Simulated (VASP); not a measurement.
## SrAs2Pd2: relaxation of cell and atoms with PBE

The system is SrAs2Pd2.

```xyz
5
Lattice="-2.2137 2.2137 5.1953 2.2137 -2.2137 5.1953 2.2137 2.2137 -5.1953" Properties=species:S:1:pos:R:3 pbc="T T T"
Sr    0.0000    0.0000    0.0000
As    0.0000    0.0000    6.4791
As    0.0000    0.0000    3.9116
Pd    0.0000    2.2137    2.5977
Pd    2.2137    0.0000    2.5977
```

The cell is a database's computed one.

- Program: VASP 6.6.1
- Task: relaxation of cell and atoms
- Functional: PBE
- Potentials or basis: VASP PAW PBE potentials, release 64 (Sr_sv, As, Pd)
- Cutoff: 300 eV
- k mesh: 6 × 6 × 6
- Occupations: methfessel-paxton, width 0.1 eV
- Spin: no spin polarisation
- Further INCAR settings: ALGO = Normal; EDIFF = 1e-07; IBRION = 2; EDIFFG = -0.005; NSW = 90; ISIF = 3

The relaxed volume is 20.35 Å³/atom. The relaxed cell is a = 6.066 Å, b = 6.066 Å, c = 6.066 Å, α = 137.22°, β = 137.22°, γ = 62.10°, the space group after relaxing (to 0.05 Å) is I4/mmm (No. 139) and the energy gained by relaxing is 0.0 meV/atom. The ionic steps are 4, the pressure after relaxing is 0.0 GPa and the largest force after relaxing is 0.004 eV/Å. The band gap on the k mesh is none (metal or under the smearing width).

Forces on the atoms (eV/Å):
```
Sr   0.000  0.000  0.000
As   0.000  0.000 -0.004
As   0.000  0.000  0.004
Pd   0.000  0.000  0.000
Pd   0.000  0.000  0.000
```

Final structure:
```yaml
crystal:
  lattice:
    - [-2.21242, 2.21242, 5.19734]
    - [2.21242, -2.21242, 5.19734]
    - [2.21242, 2.21242, -5.19734]
  atoms:
    - { symbol: Sr, position: [0.00000, 0.00000, 0.00000] }
    - { symbol: As, position: [0.62358, 0.62358, 0.00000] }
    - { symbol: As, position: [0.37642, 0.37642, 0.00000] }
    - { symbol: Pd, position: [0.75000, 0.25000, 0.50000] }
    - { symbol: Pd, position: [0.25000, 0.75000, 0.50000] }
```

Levels at points of the mesh, in eV from the Fermi level:
| k point | band 18 | band 19 | band 20 | band 21 | band 22 | band 23 |
| --- | --- | --- | --- | --- | --- | --- |
| (0.00, 0.00, 0.00) | -1.30 | -1.23 | 0.58 | 0.58 | 0.91 | 1.88 |
| (0.50, 0.00, 0.00) | -1.78 | -0.44 | 0.54 | 1.26 | 1.35 | 2.80 |
| (0.50, 0.50, 0.00) | -1.81 | -1.13 | -0.98 | -0.74 | 0.92 | 3.81 |
| (0.50, 0.50, 0.50) | -1.23 | -0.05 | 0.53 | 1.44 | 2.02 | 2.34 |

Wall time 58 s on 2 MPI ranks on Intel(R) Xeon(R) 6975P-C (Granite Rapids), with other jobs on the host, peak memory 0.22 GiB a rank.

Caveat: the cutoff is under 1.25 times the usual one of these potentials, so pressure, stress and relaxed cells hold a basis-set (Pulay) error.
